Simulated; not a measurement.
Set up this calculation, as the native input.

| Item | Value |
| --- | --- |
| Task | single point |
| Functional | B3LYP |
| Potentials or basis | built-in PAW |
| Cutoff | 420 eV (not typed: the program's choice for these potentials) |
| k mesh | 5 × 5 × 3 |
| Occupations | fermi-dirac, width 0.05 eV |
| Spin | no spin polarisation |

The system is TiAu.

```
Au Ti
1.0
     2.98648    0.00000    0.00000
    -1.49324    2.58636    0.00000
     0.00000    0.00000    4.55402
Au Ti
1 1
Direct
  0.33333 0.66667 0.50000
  0.00000 0.00000 0.00000
```

Measurements of this composition are mostly on another form, of space group No. 51.

One way to write it, as run:

input

```
crystal:
  lattice:
    - [2.9864759274, 0.0, 0.0]
    - [-1.4932379637, 2.5863640209, 0.0]
    - [0.0, 0.0, 4.554018]
  atoms:
    - { symbol: Au, position: [0.3333333333, 0.6666666667, 0.5] }
    - { symbol: Ti, position: [0.0, 0.0, 0.0] }
hamiltonian:
  xc: b3lyp
  pseudopotentials: { kind: paw }
kpoints:
  mp_grid: { grid: [5, 5, 3] }
scf:
  occupations: { method: fermi_dirac, width: 0.05 }
output:
  forces: true
  stress: true
  eigenvalues: true
```

It gave:

| Item | Value |
| --- | --- |
| Pressure | 2.1 GPa |
| Band gap on the k mesh | none (metal or under the smearing width) |

Caveat: the k mesh is coarse (spacing up to 0.49 Å⁻¹), so the values aren't converged, least of all with exact exchange; the PAW data sets come from PBE, with cores solved anew for the run's functional, which leaves a small shift of forces and pressure; the thresholds are loose for stress.

Run time: 8.4 s on 1 × NVIDIA H100 80GB HBM3 with 2 threads of AMD EPYC 7R13 Processor (Zen 3), with other jobs on the host, peak memory 1.8 GiB.
